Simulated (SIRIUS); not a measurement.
MgSiP2 under changes of volume

One of the cells (20.650 Å³/atom); the others are scaled copies at fixed shape and fractional positions:

```
P Si Mg
1.0
    -2.86050    2.86050    5.04750
     2.86050   -2.86050    5.04750
     2.86050    2.86050   -5.04750
P Si Mg
4 2 2
Cartesian
  1.4303 -1.3158 3.7856
  1.3158 1.4302 6.3094
  1.4303 4.1763 -1.2619
  1.5447 1.4303 1.2619
  0.0000 2.8605 2.5238
  0.0000 0.0000 0.0000
  2.8605 0.0000 2.5238
  0.0000 0.0000 5.0475
```

| Quantity | Value |
| --- | --- |
| Program | SIRIUS 7.12.0 |
| Functional | PBEsol |
| Potentials or basis | all-electron FP-LAPW |
| Cutoff | 186 eV |
| Basis | apw+lo standard |
| k mesh | 5 × 5 × 5 |
| Occupations | fermi-dirac, width 0.05 eV |
| Spin | no spin polarisation |

| volume (Å³/atom) | energy over the lowest point (meV/atom) | gap on the mesh (eV) |
| --- | --- | --- |
| 19.411 | 29.38 | 0.47 |
| 19.824 | ? | ? |
| 20.237 | 6.04 | 0.58 |
| 20.650 | 1.10 | 0.62 |
| 21.063 | 0.00 | 0.61 |
| 21.477 | 2.39 | 0.61 |
| 21.890 | 7.93 | 0.60 |

Task: What does the run at 19.824 Å³/atom give?

Result: Energy over the lowest point 15.30 meV/atom; gap on the mesh 0.53 eV.

Worked out: A Birch-Murnaghan fit of order 3 (a polynomial in V^(-2/3)) to the other rows has its minimum at 20.98 Å³/atom with B0 = V·E''(V) = 70 GPa and B' = 4.4 at fixed shape and positions, which overstates the stiffness. It gives 15.32 meV/atom at 19.824 Å³/atom, against the run's 15.30. A parabola through the other rows of the gap, of slope 2.62 eV per unit of ln V there, gives 0.54 eV, against the run's 0.53.

Energies are extrapolated to zero smearing.

Caveats: an odd mesh through Γ misses points on the zone boundary, where band edges often lie.

Timing: 7 timed runs behind this (PBEsol equation of state; inputs of 8 atoms) took 5.7 to 7.2 min of wall time each (median 6.5 min), on 2 threads of Arm Neoverse V1. The hosts were shared with other jobs, which can slow a run.
